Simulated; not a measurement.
The system is CaSb2.

```
Sb Ca
1.0
     4.69673    0.00000    0.00000
     0.00000    4.27080    0.00000
    -2.02930    0.00000    8.76930
Sb Ca
4 2
Direct
  0.95001 0.75000 0.38303
  0.04999 0.25000 0.61697
  0.19961 0.75000 0.98053
  0.80039 0.25000 0.01947
  0.59071 0.75000 0.71222
  0.40929 0.25000 0.28778
```

The cell is a database's computed one.

| Property | Result |
| --- | --- |
| Program | unnamed code |
| Task | relaxation of cell and atoms |
| Functional | PBEsol |
| Potentials or basis | built-in PAW |
| Cutoff | 420 eV (not typed: the program's choice for these potentials) |
| k mesh | 6 × 6 × 3 |
| Occupations | fermi-dirac, width 0.05 eV |
| Spin | no spin polarisation |

At the start: volume 29.32 Å³/atom.

Problem. Where does the relaxation end?

Solution. It ends after 8 steps and the volume is 27.14 Å³/atom (-7.4 %); space group Cmcm (No. 63, to 0.05 Å).

The path:
```
step  energy change (eV)  largest force (eV/Å)  volume (Å³)
   1              0.0000                0.2704       175.90
   2             -0.0989                0.1995       163.21
   3             -0.1240                0.0970       164.08
   4             -0.1368                0.1076       163.39
   5             -0.1395                0.0210       162.74
   6             -0.1398                0.0073       162.83
   7             -0.1399                0.0043       162.85
   8             -0.1379                0.0043       162.85
```

Final structure:
```
Sb Ca
1.0
     4.55204    0.00000   -0.08123
     0.00000    4.26692    0.00000
    -2.11845    0.00000    8.42224
Sb Ca
4 2
Cartesian
  3.4630 3.2002 3.1004
  -1.0294 1.0667 5.2406
  -0.9822 3.2002 8.2954
  3.4158 1.0667 0.0456
  1.2556 3.2002 5.8905
  1.1780 1.0667 2.4505
```

Caveat: the plane-wave basis is chosen anew once the cell has moved, so the energies of steps on either side of that aren't comparable; the PAW data sets come from PBE, with cores solved anew for the run's functional, which leaves a small shift of forces and pressure.

Time and hardware: a run of the PBEsol cell relaxation behind this (6 atoms in its input) took 3.5 min (wall time) on one thread of Intel Xeon at 2.3 GHz, with a peak memory of 0.61 GiB. Command: `dft run input.yaml --threads 1 --pin off --max-ram 3584MiB --backend cpu --events-out ev --progress --plain --runs-dir out`. The host was shared with other jobs. The program was a development build.
